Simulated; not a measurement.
A first try at cell relaxations under several functionals of BeCo, space group Pm-3m, using the program through its Python package.

Run as a notebook:

**Cell 1**
```python
import dft as az
import numpy as np
```

**Cell 2**
```python
def edges_and_angles(cell):
    cell = np.asarray(cell)
    a, b, c = np.linalg.norm(cell, axis=1)
    cosines = cell[1] @ cell[2] / (b * c), cell[0] @ cell[2] / (a * c), cell[0] @ cell[1] / (a * b)
    return (a, b, c, *np.degrees(np.arccos(cosines)))
```

**Cell 3**
```python
lattice = az.Lattice.of(
    (2.606, 0.0, 0.0),
    (0.0, 2.606, 0.0),
    (0.0, 0.0, 2.606),
)
sites = [
    ("Be", (0.0, 0.0, 0.0)),
    ("Co", (0.5, 0.5, 0.5)),
]
structure = az.Crystal(lattice=lattice)
for symbol, position in sites:
    structure = structure.atom(symbol, position)
structure = structure.moments(Co=2.5)
```

**Cell 4**
```python
calculation = (
    structure.calculation()
    .basis(21 * az.Ha)
    .kpoints(mesh=(13, 13, 13))  # the mesh must be finer for metals
    .occupations("Fermi-Dirac", width=50 * az.meV)  # smearing steadies the SCF of a metal
    .spin("collinear")  # spin-polarised run
    .scf(max_iterations=5)
    .relax(cell=True, force_tolerance=0.02, max_steps=30)  # relax until the tolerances are met
)

levels = [("pbesol", "none"), ("pbesol", "d3bj"), ("blyp", "d3bj")]
print("level            a       b       c    alpha   beta  gamma  V/atom  steps")
for name, dispersion in levels:
    seen = []
    run = calculation.functional(name, dispersion=dispersion).session().plan()
    outcome = run.execute(on_event=lambda e: seen.append(e) if e["event"] == "relax_step" else None)
    cell = outcome.lattice.cell_ang
    label = name if dispersion == "none" else f"{name}+{dispersion}"
    print("{:13s} {:7.4f} {:7.4f} {:7.4f} {:6.2f} {:6.2f} {:6.2f}".format(label, *edges_and_angles(cell)), f"{abs(np.linalg.det(cell)) / len(outcome.lattice.sites):7.3f} {len(seen):5d}")
```
Output:
```text
level            a       b       c    alpha   beta  gamma  V/atom  steps
Traceback (most recent call last):
  File "<cell 4>", line 16, in <module>
    outcome = run.execute(on_event=lambda e: seen.append(e) if e["event"] == "relax_step" else None)
dft.NonConvergedError: did not converge after 5 iterations: dr2 = 5.40e0 (threshold 1.00e-7), under the density mixer `msr1`, which `scf.mixing.algorithm: auto` chose by the deck's other keys (type `scf.mixing.algorithm: msr1` to keep it); raise `scf.max_iter`, which need not help a stalled SCF, or adjust the mixing (`scf.mixing`) or, under a smearing, its width (`scf.occupations.width`, in either direction: another width is another result); this SCF holds its density and magnetisation to the symmetry operations that it keeps, and cannot end on a state that breaks one of them: if the state sought breaks one, re-run with `crystal.symmetry.detect: false`, without `crystal.symmetry.time_reversal: true`, on a non-collinear deck whose state breaks time reversal, with `crystal.symmetry.time_reversal: false` beside it (there exact exchange or a DFT+U term alone can polarise the run; a magnetic state wants starting moments), where the deck allows it (that run may end on another state, and need not converge either); the iterations of this SCF solved its open shells (`scf.mixing.spin_hold`): under `scf.lower_state_search: off` none does, but the run then seeks no lower state either and [...]
```

Why does it end like this?

The fault: the SCF is allowed too few iterations. The change:

```diff
--- before
+++ after
@@
     .spin("collinear")  # spin-polarised run
-    .scf(max_iterations=5)
     .relax(cell=True, force_tolerance=0.02, max_steps=30)  # relax until the tolerances are met
```

Run as a notebook:

(earlier cells as before)

**Cell 4**
```python
calculation = (
    structure.calculation()
    .basis(21 * az.Ha)
    .kpoints(mesh=(13, 13, 13))  # the mesh must be finer for metals
    .occupations("Fermi-Dirac", width=50 * az.meV)  # smearing steadies the SCF of a metal
    .spin("collinear")  # spin-polarised run
    .relax(cell=True, force_tolerance=0.02, max_steps=30)  # relax until the tolerances are met
)

levels = [("pbesol", "none"), ("pbesol", "d3bj"), ("blyp", "d3bj")]
print("level            a       b       c    alpha   beta  gamma  V/atom  steps")
for name, dispersion in levels:
    seen = []
    run = calculation.functional(name, dispersion=dispersion).session().plan()
    outcome = run.execute(on_event=lambda e: seen.append(e) if e["event"] == "relax_step" else None)
    cell = outcome.lattice.cell_ang
    label = name if dispersion == "none" else f"{name}+{dispersion}"
    print("{:13s} {:7.4f} {:7.4f} {:7.4f} {:6.2f} {:6.2f} {:6.2f}".format(label, *edges_and_angles(cell)), f"{abs(np.linalg.det(cell)) / len(outcome.lattice.sites):7.3f} {len(seen):5d}")
```
Output:
```text
level            a       b       c    alpha   beta  gamma  V/atom  steps
pbesol         2.5659  2.5659  2.5659  90.00  90.00  90.00   8.447     5
pbesol+d3bj    2.5385  2.5385  2.5385  90.00  90.00  90.00   8.179     6
blyp+d3bj      2.5393  2.5393  2.5393  90.00  90.00  90.00   8.187     6
```

What to keep in mind:
- The magnetic order follows from the starting moments and needn't be the lowest.
- Forces vanish by symmetry, so the ions can't move, and the end may be a saddle.
- BLYP and dispersion corrections can be off by several per cent in the lattices of metals, and by several GPa in the pressure at a fixed cell.
- The starting cell is as deposited in a crystallographic database; the results hold for this polymorph, which needn't be the stable one.
- Run time: 89 s on 1 thread of Arm Neoverse V1, with other jobs on the host, peak memory 0.46 GiB.

(A comment or docstring line of the script was reworded after the run, the code is as it ran.)
